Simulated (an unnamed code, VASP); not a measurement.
# One calculation of AlN, two programs

```
Al N
1.0
    -0.91722    1.83444    1.83444
     1.83444   -0.91722    1.83444
     1.83444    1.83444   -0.91722
Al N
1 1
Direct
  0.00000 0.00000 0.00000
  0.75000 0.75000 0.75000
```

Alike in both runs: task single point; functional PBEsol; k mesh 10 × 10 × 10; occupations gaussian, width 0.05 eV; no spin polarisation.

|  | VASP | unnamed code |
| --- | --- | --- |
| version | VASP 6.6.1 | unnamed code |
| potentials or method | VASP PAW PBE potentials, release 64 (Al, N) | scalar-relativistic, plane waves, PAW |
| plane-wave cutoff (eV) | 520 | 420 |
| valence electrons in the cell | 8 | 8 |

```tsv
	VASP	unnamed code	unnamed code less VASP
gap on the k mesh at the Fermi level (eV)	0.63	0.64	+0.007
least direct gap on the mesh (eV)	0.97	1.02	+0.044
rms of the force components (eV/Å)	35.291	38.127	+2.8359
```

Atom by atom the forces differ by 2.836 eV/Å (rms over components). The functional is the same, so the differences come from potentials, cutoffs and numerics.

Caveats: the PAW data sets were made with another functional, which shifts forces and pressure a little (VASP). A k mesh can miss the band edges. PBEsol gaps usually lie below the measured ones, often by a third to a half.

Cost of the runs:

- unnamed code: 2.6 s of wall time on 1 thread of an Intel Xeon at 2.7 GHz, started by `dft run input.yaml --threads 1 --pin off --max-ram 2560MiB --backend cpu --events-out ev --progress --plain --runs-dir out`.

Each run was timed once on a host shared with other jobs, which can slow it. A run may also have computed things that aren't shown. The unnamed code was a development build.
